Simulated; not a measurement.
# Rb3As: the relaxed cell by functional

The starting cell is an entry of the Crystallography Open Database (1961):

```
CELL_PARAMETERS angstrom
6.05200 0.00000 0.00000
-3.02600 5.24119 0.00000
0.00000 0.00000 10.73000
ATOMIC_POSITIONS crystal
Rb 0.00000 0.00000 0.25000
Rb 0.00000 0.00000 0.75000
Rb 0.33333 0.66667 0.58330
Rb 0.66667 0.33333 0.08330
Rb 0.33333 0.66667 0.91670
Rb 0.66667 0.33333 0.41670
As 0.33333 0.66667 0.25000
As 0.66667 0.33333 0.75000
```

Atoms and cell were relaxed at zero pressure with plane-wave PAW DFT (one set of PAW datasets, made under PBE, for all functionals; 420 eV; 6×6×3 Γ-centred mesh, fermi-dirac occupations of width 0.100 eV; no spin polarisation, no spin-orbit coupling, no dispersion correction), keeping the symmetry (P6_3/mmc, No. 194).

Problem. What cells and energies do LDA, PBEsol, PBE give?

Solution. The relaxed conventional cells:

```tsv
functional	a (Å)	c (Å)	volume (Å³/atom)	formation energy (eV/atom)
LDA	5.881	10.385	38.89	-0.326
PBEsol	6.022	10.647	41.79	-0.265
PBE	6.176	10.876	44.91	-0.264
the entry	6.052	10.730	42.54	–
```

LDA gives the smallest volume and PBE the largest, 15.5 % more, the usual order, since LDA overbinds and PBE's gradient terms loosen the lattice. Against the entry's volume: LDA -8.6 %, PBEsol -1.8 %, PBE +5.5 %. No verdict is drawn from this: the entry is old or was flagged in a check, so the entry may be off as well as the functionals. The formation energies span 0.06 eV an atom, lowest under LDA.

Caveats: each relaxation keeps the start's symmetry, so a distorted cell may lie lower; computed cells are at 0 K with fixed nuclei, while the entry holds thermal expansion, often some tenths of a per cent in volume and more in soft crystals; formation energies are at zero smearing against the elements' usual phases under the same functional, gases as free molecules, uncorrected.

Time and hardware: 4 timed runs behind this (inputs of 8 atoms) needed 30 to 57 s of wall time each, on 2 threads of Intel Xeon Platinum 8488C (Sapphire Rapids). Launch command: `dft run input.yaml --threads 2 --pin off --max-ram 5632MiB --backend cpu --events-out ev --progress --plain --runs-dir out`. The hosts were shared, and the program was a development build.
